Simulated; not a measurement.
# Ta4C3: the cost of one run

Method: DFT PBE, scalar-relativistic, plane waves, PAW.

1 further run of the same task is left out (it didn't finish). Runs told in other sessions of the task aren't counted.

### Step 1. Starting point

It takes space group Pm-3m (No. 221, cubic). The conventional cell has a = 4.445 Å, b = 4.445 Å, c = 4.445 Å, α = 90.00°, β = 90.00°, γ = 90.00°. Ta (site symmetry 4/mmm) is surrounded by 4 C at 2.22 Å. Ta (site symmetry m-3m) has 6 C at 2.22 Å in its first shell of neighbours. C (site symmetry 4/mmm) is surrounded by 6 Ta at 2.22 Å.

Structure file:

```
Ta C
1.0
     4.44528    0.00000    0.00000
     0.00000    4.44528    0.00000
     0.00000    0.00000    4.44528
Ta C
4 3
Direct
  0.00000 0.50000 0.50000
  0.50000 0.00000 0.50000
  0.50000 0.50000 0.00000
  0.00000 0.00000 0.00000
  0.50000 0.00000 0.00000
  0.00000 0.50000 0.00000
  0.00000 0.00000 0.50000
```

The start is a polymorph listed in a database, not an invented cell.

### Step 2. Probe: one point on a coarse mesh

File input.yaml:

```yaml
crystal:
  lattice:
    - [4.44528103, 0.0, 0.0]
    - [0.0, 4.44528103, 0.0]
    - [0.0, 0.0, 4.44528103]
  atoms:
    - { symbol: Ta, position: [0.0, 0.5, 0.5] }
    - { symbol: Ta, position: [0.5, 0.0, 0.5] }
    - { symbol: Ta, position: [0.5, 0.5, 0.0] }
    - { symbol: Ta, position: [0.0, 0.0, 0.0] }
    - { symbol: C, position: [0.5, 0.0, 0.0] }
    - { symbol: C, position: [0.0, 0.5, 0.0] }
    - { symbol: C, position: [0.0, 0.0, 0.5] }
basis:
  ecutwfc: 420
kpoints:
  mp_grid: { grid: [4, 4, 4] }
hamiltonian:
  xc: pbe
scf:
  occupations: { method: gaussian, width: 0.1 }
  lower_state_search: "off"
output:
  forces: true
  stress: true
  eigenvalues: true
```

Run with:

```console
$ dft run input.yaml --threads 1 --pin off --max-ram 2560MiB --backend cpu --events-out ev --progress --plain --runs-dir out
```

Q: Estimate wall time and peak memory on 1 thread of Arm Neoverse V2, shared host.

About 2 s, with a peak of 0.32 GiB.
